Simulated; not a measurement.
# Ti3AlC: how settings move the results, part 3 of 3

This session on Ti3AlC sets out to relax the cell with several choices of functional.

DFT PBE, scalar-relativistic, plane waves, PAW for the base; runs at other levels say so in their headings and inputs. The steps go on from the part before. Steps at another level of theory say so in their titles or inputs.

## Step 5: Relaxation, functional: PBE

input.yaml reads:

```yaml
crystal:
  lattice:
    - [4.16993733, 0.0, 0.0]
    - [0.0, 4.16993733, 0.0]
    - [0.0, 0.0, 4.16993733]
  atoms:
    - { symbol: Ti, position: [0.5, 0.5, 0.0] }
    - { symbol: Ti, position: [0.5, 0.0, 0.5] }
    - { symbol: Ti, position: [0.0, 0.5, 0.5] }
    - { symbol: Al, position: [0.0, 0.0, 0.0] }
    - { symbol: C, position: [0.5, 0.5, 0.5] }
basis:
  ecutwfc: 420
kpoints:
  mp_grid: { grid: [8, 8, 8] }
hamiltonian:
  xc: pbe
scf:
  occupations: { method: gaussian, width: 0.1 }
output:
  forces: true
  stress: true
  eigenvalues: true
relax:
  adjacent_minimum: "off"
  f_tol: 0.01
  max_steps: 60
  cell: { stress_tol: 0.05 }
```

On the command line:

```
> dft run input.yaml --threads 1 --pin off --max-ram 2560MiB --backend cpu --events-out ev --progress --plain --runs-dir out
```

What it wrote:

```text
Warning: RAYON_NUM_THREADS=1 ignored (pool sized by the plan → 1); use --threads N
Engine: dft, x86_64-unknown-linux-gnu
Pseudopotentials: kind: paw
Pseudopotential: Ti, paw, valence charge 12, recommended cutoff 420 eV (normal), Ti.paw
Pseudopotential: Al, paw, valence charge 3, recommended cutoff 420 eV (normal), Al.paw
Pseudopotential: C, paw, valence charge 4, recommended cutoff 420 eV (normal), C.paw
Functional definition: PBE
  parameter kappa = 0.804
  parameter beta = 0.06672455060314922
  exchange = pbe_x(kappa = kappa, mu = beta*pi^2/3)
  correlation = pbe_c(beta = beta)
Crystal: 5 atoms, lattice volume = 72.508 Å³
Basis set: ecut = 420 eV, 1365 PW (Γ), exchange–correlation on 60×60×60 points (8 copies of the dense FFT grid, shifted against one another)
Bands: 27, of which v1, the nominal top of the filled ones, is band 22 counted from 1 (21 counted from 0)
Symmetry: 48 space group operations
Space group: Pm-3m (ITA 221), of the structure as read, at distance tolerance 4.2e-5 Å
k-points: 35 of 512
Non-local potential: Ti, projectors of the file, l = 0: 3, l = 1: 2, l = 2: 3, l = 3: 1
Non-local potential: Al, projectors of the file, l = 0: 2, l = 1: 2, l = 2: 1
Non-local potential: C, projectors of the file, l = 0: 2, l = 1: 2, l = 2: 1
PAW form: soft (Blöchl's): semilocal exchange-correlation on the pseudo side does not see the compensation charge
PAW one-centre angular grid: Ti, 590 points (default); XC on 64 Gauss nodes
PAW one-centre angular grid: Al, 110 points (default); XC on 64 Gauss nodes
PAW one-centre angular grid: C, 110 points (default); XC on 64 Gauss nodes
Initial density: superposition of atomic densities (neutral atoms: chi_scale 0, normalization atom), corrected by the library's trained network
Initial wavefunctions: pseudopotential atomic-orbital guess
Functional: x = pbe(κ = 0.804, μ = 0.2195149727645171), c = pbe(β = 0.06672455060314922)
SCF iter   1: F=—  HF=-8290.483213 eV  |F-HF|=—  |Δ(HF+E_count)|=         —  Δρ=6.58e-3  dr2=4.86e-2  ethr=1.77e-3  ⟨swp⟩=4.8  Hψ=3918  notcnv=0
preconditioner: auto → Kerker (q_TF=auto, 2.501 Å⁻¹)  [metal: Δε(μ)=0.046 eV  Ē_g=4.626 eV  σ=0.100 eV  W_gap=0.25  n_scr=18 (ndim 8)  ℏωp=19.0 eV  f_vac=0.000  D(μ)=3.05/eV (n_scr^D=26)]
SCF iter   2: F=—  HF=-8290.473456 eV  |F-HF|=—  |Δ(HF+E_count)|=   9.76e-3  Δρ=2.27e-3  dr2=6.53e-3  ethr=1.13e-4  ⟨swp⟩=2.0  Hψ=1341  notcnv=0
SCF iter   3: F=—  HF=-8290.472118 eV  |F-HF|=—  |Δ(HF+E_count)|=   1.34e-3  Δρ=7.33e-4  dr2=6.72e-4  ethr=1.52e-5  ⟨swp⟩=2.0  Hψ=1108  notcnv=0  defer=1
SCF iter   4: F=—  HF=-8290.471970 eV  |F-HF|=—  |Δ(HF+E_count)|=   1.48e-4  Δρ=2.34e-4  dr2=6.22e-5  ethr=1.56e-6  ⟨swp⟩=2.0  Hψ=1160  notcnv=0  defer=1
SCF iter   5: F=—  HF=-8290.471768 eV  |F-HF|=—  |Δ(HF+E_count)|=   2.02e-4  Δρ=4.87e-5  dr2=1.42e-6  ethr=1.45e-7  ⟨swp⟩=2.0  Hψ=1224  notcnv=0  defer=1
SCF iter   6: F=-8290.471768 eV  HF=-8290.471768 eV  |F-HF|=2.45e-8  |Δ(HF+E_count)|=   8.92e-8  Δρ=8.28e-6  dr2=5.31e-8  ethr=2.33e-10  ⟨swp⟩=5.1  Hψ=3928  notcnv=0
SCF 1 converged in 6 iterations: F = -8290.471768 eV  dr2 = 5.31e-8
relax step   1: F+E_penalty+E_count = -8290.47176780 eV  Δ(F+E_penalty+E_count) = +0.000e0 eV  max|allowed force component| = 2.444e-29 eV/Å  Δτ_max = 0.0000 Å  P = +0.998 GPa  Ω = 72.508 Å³  (6 SCF iters, dr2 threshold 1.00e-7 eV, accepted)
Crystal: 5 atoms, lattice volume = 73.049 Å³
Initial density: handed on by an earlier stage of this run
Initial wavefunctions: those handed on with the density
iter 1 solved again at ethr=4.79e-6 eV; its pass at ethr=3.10e-3 eV (dr2=2.06e-3 eV) is discarded
SCF iter   1: F=—  HF=-8290.473468 eV  |F-HF|=—  |Δ(HF+E_count)|=         —  Δρ=1.24e-3  dr2=1.97e-3  ethr=4.79e-6  ⟨swp⟩=2.3  Hψ=5095  notcnv=0
preconditioner: auto → Kerker (q_TF=auto, 2.498 Å⁻¹)  [metal: Δε(μ)=0.010 eV  Ē_g=4.651 eV  σ=0.100 eV  W_gap=0.06  n_scr=18 (ndim 8)  ℏωp=18.9 eV  f_vac=0.000  D(μ)=3.11/eV (n_scr^D=26)]
SCF iter   2: F=—  HF=-8290.473094 eV  |F-HF|=—  |Δ(HF+E_count)|=   3.74e-4  Δρ=3.59e-4  dr2=2.33e-4  ethr=4.58e-6  ⟨swp⟩=2.0  Hψ=1160  notcnv=0
SCF iter   3: F=—  HF=-8290.472861 eV  |F-HF|=—  |Δ(HF+E_count)|=   2.34e-4  Δρ=1.16e-4  dr2=2.48e-5  ethr=5.43e-7  ⟨swp⟩=2.0  Hψ=1168  notcnv=0
SCF iter   4: F=—  HF=-8290.472855 eV  |F-HF|=—  |Δ(HF+E_count)|=   6.27e-6  Δρ=4.99e-5  dr2=3.01e-6  ethr=5.78e-8  ⟨swp⟩=2.0  Hψ=1195  notcnv=0
iter 5 did not close the SCF: its close was put off for the readings that it lacked (scf_convergence_deferred on its scf_iter line)
SCF iter   5: F=-8290.472854 eV  HF=-8290.472854 eV  |F-HF|=5.19e-8  |Δ(HF+E_count)|=   9.84e-7  Δρ=1.22e-5  dr2=9.23e-8  ethr=6.99e-9  ⟨swp⟩=2.0  Hψ=1263  notcnv=0
SCF iter   6: F=-8290.472854 eV  HF=-8290.472854 eV  |F-HF|=4.82e-10  |Δ(HF+E_count)|=   1.21e-8  Δρ=1.43e-6  dr2=1.44e-9  ethr=2.15e-10  ⟨swp⟩=1.6  Hψ=2936  notcnv=0
SCF 2 converged in 6 iterations: F = -8290.472854 eV  dr2 = 1.44e-9
relax step   2: F+E_penalty+E_count = -8290.47285354 eV  Δ(F+E_penalty+E_count) = -1.086e-3 eV  max|allowed force component| = 1.523e-29 eV/Å  Δτ_max = 0.0000 Å  P = -0.154 GPa  Ω = 73.049 Å³  energy of the carried Pulay correction = -3.262e-4 eV  (6 SCF iters, dr2 threshold 5.00e-7 eV, accepted)
Crystal: 5 atoms, lattice volume = 72.976 Å³
iter 1 solved again at ethr=8.91e-8 eV; its pass at ethr=3.10e-3 eV (dr2=3.83e-5 eV) is discarded
SCF iter   1: F=—  HF=-8290.473124 eV  |F-HF|=—  |Δ(HF+E_count)|=         —  Δρ=1.70e-4  dr2=3.67e-5  ethr=8.91e-8  ⟨swp⟩=2.4  Hψ=5137  notcnv=0
preconditioner: auto → Kerker (q_TF=auto, 2.498 Å⁻¹)  [metal: Δε(μ)=0.011 eV  Ē_g=4.666 eV  σ=0.100 eV  W_gap=0.06  n_scr=18 (ndim 8)  ℏωp=18.9 eV  f_vac=0.000  D(μ)=3.11/eV (n_scr^D=26)]
SCF iter   2: F=—  HF=-8290.472933 eV  |F-HF|=—  |Δ(HF+E_count)|=   1.91e-4  Δρ=4.69e-5  dr2=3.97e-6  ethr=8.55e-8  ⟨swp⟩=2.0  Hψ=1169  notcnv=0
SCF iter   3: F=—  HF=-8290.472933 eV  |F-HF|=—  |Δ(HF+E_count)|=   8.00e-7  Δρ=1.57e-5  dr2=4.57e-7  ethr=9.23e-9  ⟨swp⟩=2.0  Hψ=1164  notcnv=0
iter 4 did not close the SCF: its close was put off for the readings that it lacked (scf_convergence_deferred on its scf_iter line)
SCF iter   4: F=-8290.472932 eV  HF=-8290.472932 eV  |F-HF|=3.98e-8  |Δ(HF+E_count)|=   1.15e-7  Δρ=6.65e-6  dr2=5.36e-8  ethr=1.06e-9  ⟨swp⟩=2.0  Hψ=1188  notcnv=0
iter 5 did not close the SCF: its close was put off for the readings that it lacked (scf_convergence_deferred on its scf_iter line)
SCF iter   5: F=-8290.472932 eV  HF=-8290.472932 eV  |F-HF|=8.15e-10  |Δ(HF+E_count)|=   1.75e-8  Δρ=1.61e-6  dr2=1.55e-9  ethr=1.25e-10  ⟨swp⟩=2.0  Hψ=1259  notcnv=0
SCF iter   6: F=-8290.472932 eV  HF=-8290.472932 eV  |F-HF|=3.64e-12  |Δ(HF+E_count)|=  1.89e-10  Δρ=1.96e-7  dr2=2.32e-11  ethr=3.59e-12  ⟨swp⟩=1.1  Hψ=2845  notcnv=0
SCF 3 converged in 6 iterations: F = -8290.472932 eV  dr2 = 2.32e-11
relax step   3: F+E_penalty+E_count = -8290.47293244 eV  Δ(F+E_penalty+E_count) = -7.889e-5 eV  max|allowed force component| = 1.770e-29 eV/Å  Δτ_max = 0.0000 Å  P = -0.001 GPa  Ω = 72.976 Å³  energy of the carried Pulay correction = -2.825e-4 eV  (6 SCF iters, dr2 threshold 5.92e-8 eV, accepted)
Initial wavefunctions: pseudopotential atomic-orbital guess (no wavefunctions were taken with the density)
iter 1 solved again at ethr=1.19e-8 eV; its pass at ethr=3.10e-3 eV (dr2=5.13e-6 eV) is discarded
SCF iter   1: F=—  HF=-8290.473290 eV  |F-HF|=—  |Δ(HF+E_count)|=         —  Δρ=1.63e-4  dr2=4.48e-7  ethr=1.19e-8  ⟨swp⟩=3.3  Hψ=6504  notcnv=0
preconditioner: auto → Kerker (q_TF=auto, 2.498 Å⁻¹)  [metal: Δε(μ)=0.010 eV  Ē_g=4.664 eV  σ=0.100 eV  W_gap=0.06  n_scr=18 (ndim 8)  ℏωp=18.9 eV  f_vac=0.000  D(μ)=3.11/eV (n_scr^D=26)]
SCF iter   2: F=—  HF=-8290.473145 eV  |F-HF|=—  |Δ(HF+E_count)|=   1.45e-4  Δρ=8.27e-5  dr2=1.12e-7  ethr=1.04e-9  ⟨swp⟩=2.1  Hψ=1711  notcnv=0
SCF iter   3: F=—  HF=-8290.473158 eV  |F-HF|=—  |Δ(HF+E_count)|=   1.25e-5  Δρ=9.09e-6  dr2=8.89e-9  ethr=2.60e-10  ⟨swp⟩=2.0  Hψ=1119  notcnv=0
SCF iter   4: F=—  HF=-8290.473158 eV  |F-HF|=—  |Δ(HF+E_count)|=   1.31e-7  Δρ=9.00e-7  dr2=4.41e-10  ethr=2.07e-11  ⟨swp⟩=2.0  Hψ=1275  notcnv=0
SCF iter   5: F=—  HF=-8290.473158 eV  |F-HF|=—  |Δ(HF+E_count)|=  2.73e-11  Δρ=4.71e-7  dr2=1.04e-10  ethr=1.03e-12  ⟨swp⟩=2.0  Hψ=1127  notcnv=0
SCF iter   6: F=-8290.473158 eV  HF=-8290.473158 eV  |F-HF|=1.82e-12  |Δ(HF+E_count)|=  2.91e-11  Δρ=5.85e-8  dr2=3.34e-12  ethr=1.00e-12  ⟨swp⟩=4.0  Hψ=2867  notcnv=0
SCF 4 converged in 6 iterations: F = -8290.473158 eV  dr2 = 3.34e-12
relax step   4: F+E_penalty+E_count = -8290.47315801 eV  Δ(F+E_penalty+E_count) = -2.256e-4 eV  max|allowed force component| = 1.232e-29 eV/Å  Δτ_max = 0.0000 Å  P = +0.003 GPa  Ω = 72.976 Å³  stress off target by 3.18e-3 GPa  SCF on the basis re-selected at this cell (its energy is not comparable with the rows above)  (6 SCF iters)
basis re-selected at this cell: Δ(F+E_penalty+E_count) = -2.256e-4 eV, ΔP = +0.005 GPa vs the last step (what re-selecting the basis moved, of the pressure what is left beyond the Pulay correction that the steps carried, after the strain that the cell walked since its last selection, with what the two solves' SCF thresholds leave and, on support functions, any second-order correction that the steps lacked; it is no measure of the basis error at this ecutwfc). This SCF's stress stands 3.18e-3 GPa from its target on what of the cell is left free (relax.cell.stress_tol is 5.00e-2 GPa) and its largest allowed force component is 1.23e-29 eV/Å (relax.f_tol is 1.00e-2 eV/Å): within both
SCF converged after 6 iterations
Free energy (F): -8290.473158 eV
Harris-Foulkes:  -8290.473158 eV  (|F-HF|=1.82e-12)
Internal energy: -8290.457616 eV  (E = F + TS)
E sigma→0 (E₀):  -8290.465387 eV
Entropy (-TS):   -0.015542 eV (-3.108 meV/atom)
Fermi energy:    12.298488 eV
--- Per-component energies (eV) ---
  E_band       = -478.581328
  E_kinetic    = 931.185420
  E_local      = -3092.357368  (includes V_loc(G=0)·N_el)
  E_nonlocal   = 59.136501
  E_hartree    = 1301.053858
  E_xc         = -382.324233
  E_vxc        = -457.272759  (∫ρ·V_xc dr)
  E_paw        = -3708.470710  (= ΣΔE_a)
  E_vpaw       = -521.381190  (= ΣTr[D̂ρ^β])
  E_aug_tail   = 0.000409  (compensation charges beyond the density's cutoff)
  E_ewald      = -3398.681493
  E_smearing   = -0.015542  (= −TS)
  E_closure    = -0.000000  (closes the sum)
  Σ components = -8290.473158   (vs F -8290.473158, Δ=0.00e0)
--- Forces (eV/Å), atoms counted from 1 ---
  atom   1  Ti    -0.00000000     0.00000000     0.00000000
  atom   2  Ti     0.00000000    -0.00000000    -0.00000000
  atom   3  Ti     0.00000000     0.00000000    -0.00000000
  atom   4  Al    -0.00000000    -0.00000000     0.00000000
  atom   5  C      0.00000000    -0.00000000    -0.00000000
  max |Σ_I F_I| component: 1.73e-29 eV/Å
--- Stress (GPa, compression-positive) ---
        0.003175       0.000000      -0.000000
        0.000000       0.003175       0.000000
       -0.000000       0.000000       0.003175
  P = ⅓ Tr σ = 0.0032 GPa (0.032 kbar)
--- Band table (eV; the first three rows and the last of 35) ---
  k-point 0: bands = ["-44.6459", "-44.5378", "-44.5378", "-21.0876", "-21.0876", "-21.0876", "-20.8443", "-20.8443", "-20.8443", "-20.6690", "-20.6690", "-20.6690", "0.4721", "5.3711", "10.3635", "10.3635", "10.3635", "10.5151", "10.5151", "10.8033", "10.8033", "10.8033", "13.6579", "13.6579", "13.6579", "14.4067", "14.4067"]
  k-point 1: bands = ["-44.6423", "-44.5415", "-44.5378", "-21.0786", "-21.0786", "-21.0740", "-20.8471", "-20.8471", "-20.8454", "-20.6864", "-20.6755", "-20.6755", "0.5744", "5.4663", "9.7169", "10.2017", "10.2017", "10.6458", "10.6893", "10.8577", "10.8644", "10.8644", "13.5712", "13.5728", "13.5824", "13.5824", "14.4128"]
  k-point 2: bands = ["-44.6321", "-44.5516", "-44.5377", "-21.0541", "-21.0541", "-21.0347", "-20.8561", "-20.8561", "-20.8480", "-20.7350", "-20.6914", "-20.6914", "0.8435", "5.7025", "8.8720", "9.9423", "9.9423", "10.3019", "10.8722", "10.8722", "11.0041", "11.0072", "13.0180", "13.3477", "13.5927", "13.5927", "14.4152"]
  k-point 34: bands = ["-44.5733", "-44.5733", "-44.5733", "-21.2834", "-21.0544", "-21.0544", "-21.0544", "-20.7158", "-20.7158", "-20.7158", "-20.6320", "-20.6320", "3.0529", "7.0540", "7.0540", "7.0540", "7.1551", "10.7697", "10.7697", "10.7697", "12.3703", "12.3703", "12.3703", "12.7486", "12.7486", "12.7486", "14.1309"]
--- Relaxed structure (3 steps of the walk, 3 accepted, 1 SCFs on fresh bases) ---
  F+E_penalty+E_count = -8290.47315801 eV   max|allowed force component| = 1.232e-29 eV/Å   (the final SCF, on the basis selected at the relaxed cell)
  cell:  # Å, volume = 72.9759 Å³
    - [4.178879714801704, 5.7777898331617076e-34, 4.81482486096809e-35]
    - [5.7777898331617076e-34, 4.178879714801704, 0.0]
    - [4.81482486096809e-35, 0.0, 4.178879714801704]
  atoms:
    - { symbol: Ti, position: [0.5, 0.5, -3.0069052399106064e-38] }
    - { symbol: Ti, position: [0.5, -9.020715721968188e-38, 0.5] }
    - { symbol: Ti, position: [3.6082862881466804e-37, 0.5, 0.5] }
    - { symbol: Al, position: [1.202762095868023e-37, 3.006905240456576e-38, -6.013810480434021e-38] }
    - { symbol: C, position: [0.5, 0.5, 0.5] }
```

It took 23 s on 1 thread of Intel Xeon at 2.70GHz, shared host; peak memory 0.41 GiB.

The steps of the relaxation:

```csv
step,energy from step 1 (eV/cell),largest force component (eV/Å),pressure (GPa),volume (Å³)
1,0.0000,0.0000,1.00,72.51
2,-0.0011,0.0000,-0.15,73.05
3,-0.0012,0.0000,0.00,72.98
4,-0.0014,0.0000,0.00,72.98
```

Step 1 is the start. Step 4 repeats the geometry before it on a plane-wave basis chosen anew for that cell, so its energy need not be comparable with the rows above.

|  | before | after | change |
| --- | --- | --- | --- |
| a (Å) | 4.170 | 4.179 | +0.2 % |
| b (Å) | 4.170 | 4.179 | +0.2 % |
| c (Å) | 4.170 | 4.179 | +0.2 % |
| volume (Å³/atom) | 14.50 | 14.60 | +0.6 % |
| shortest distance (Å) | 2.085 | 2.089 | +0.2 % |
| space group (0.01 Å) | Pm-3m | Pm-3m | same |

Forces and stress were held to the start's 48 operations: a distortion of lower symmetry was not tested.

Read-out: -1658.0931 eV/atom at zero smearing, volume 14.60 Å³/atom and no gap on the mesh.

## Step 6: Relaxing with functional r2SCAN

Edit input.yaml of step 5 so:

```diff
@@ -12,3 +12,3 @@
 basis:
-  ecutwfc: 420
+  ecutwfc: 500
 kpoints:
@@ -16,3 +16,3 @@
 hamiltonian:
-  xc: pbe
+  xc: r2scan
 scf:
```

On the command line:

```
> dft run input.yaml --threads 1 --pin off --max-ram 2560MiB --backend cpu --events-out ev --progress --plain --runs-dir out
```

What it wrote (excerpt; [...] marks lines left out):

```text
Warning: RAYON_NUM_THREADS=1 ignored (pool sized by the plan → 1); use --threads N
[...]
Pseudopotentials: kind: paw
Pseudopotential: Ti, paw, valence charge 12, recommended cutoff 500 eV (meta_gga), Ti.paw
Pseudopotential: Al, paw, valence charge 3, recommended cutoff 500 eV (meta_gga), Al.paw
Pseudopotential: C, paw, valence charge 4, recommended cutoff 500 eV (meta_gga), C.paw
Functional definition: r2SCAN
[...]
Crystal: 5 atoms, lattice volume = 72.508 Å³
[...]
  cell:  # Å, volume = 72.3570 Å³
    - [4.167032596940745, -1.5673258010963833e-35, -8.024708101613482e-36]
    - [-1.5673258010963833e-35, 4.167032596940745, 0.0]
    - [-8.024708101613482e-36, 0.0, 4.167032596940745]
  atoms:
    - { symbol: Ti, position: [0.5, 0.5, -2.4055241921298445e-38] }
    - { symbol: Ti, position: [0.5, 2.3153170349395356e-37, 0.5] }
    - { symbol: Ti, position: [-1.1426239910949633e-37, 0.5, 0.5] }
    - { symbol: Al, position: [6.013810464616145e-39, -9.020715715093989e-39, 2.1048336682175417e-38] }
    - { symbol: C, position: [0.5, 0.5, 0.5] }
```

Wall time 45 s (1 thread of Intel Xeon at 2.70GHz, shared host); peak memory 0.57 GiB.

Step by step:

```
step  energy from step 1 (eV/cell)  largest force component (eV/Å)  pressure (GPa)  volume (Å³)
   1                        0.0000                          0.0000           -0.34        72.51
   2                       -0.0002                          0.0000            0.07        72.33
   3                       -0.0002                          0.0000            0.00        72.36
   4                       -0.0002                          0.0000            0.00        72.36
```

Step 1 is the start. Step 4 repeats the geometry before it on a plane-wave basis chosen anew for that cell, so its energy need not be comparable with the rows above.

|  | before | after | change |
| --- | --- | --- | --- |
| a (Å) | 4.170 | 4.167 | -0.1 % |
| b (Å) | 4.170 | 4.167 | -0.1 % |
| c (Å) | 4.170 | 4.167 | -0.1 % |
| volume (Å³/atom) | 14.50 | 14.47 | -0.2 % |
| shortest distance (Å) | 2.085 | 2.084 | -0.1 % |
| space group (0.01 Å) | Pm-3m | Pm-3m | same |

The run keeps the 48 symmetry operations of the start, so it could not have lowered the symmetry.

This run gives -1661.7127 eV/atom at zero smearing, volume 14.47 Å³/atom and no gap on the mesh.

## Step 7: What the functional of a full relaxation changes

Each run relaxed cell and atoms to zero pressure from the same start. Lengths are those of the conventional cell, space group Pm-3m.

```csv
functional,a (Å),volume (Å³/atom),volume against the start,gap on the mesh (eV),CPU time
LDA,4.106,13.84,-4.5 %,metal,23 s
PBEsol,4.141,14.20,-2.1 %,metal,29 s
PBE,4.179,14.60,+0.6 %,metal,23 s
r2SCAN,4.167,14.47,-0.2 %,metal,45 s
```

Times: CPU seconds on a shared machine, a rough guide.

## Step 8: Results

This closing draws on all 3 parts.

| quantity | value |
| --- | --- |
| relaxed volume by functional (Å³/atom) | LDA: 13.84; PBEsol: 14.20; PBE: 14.60; r2SCAN: 14.47 |

The relaxed volumes span 5.4 %, from LDA (smallest) to PBE (largest).
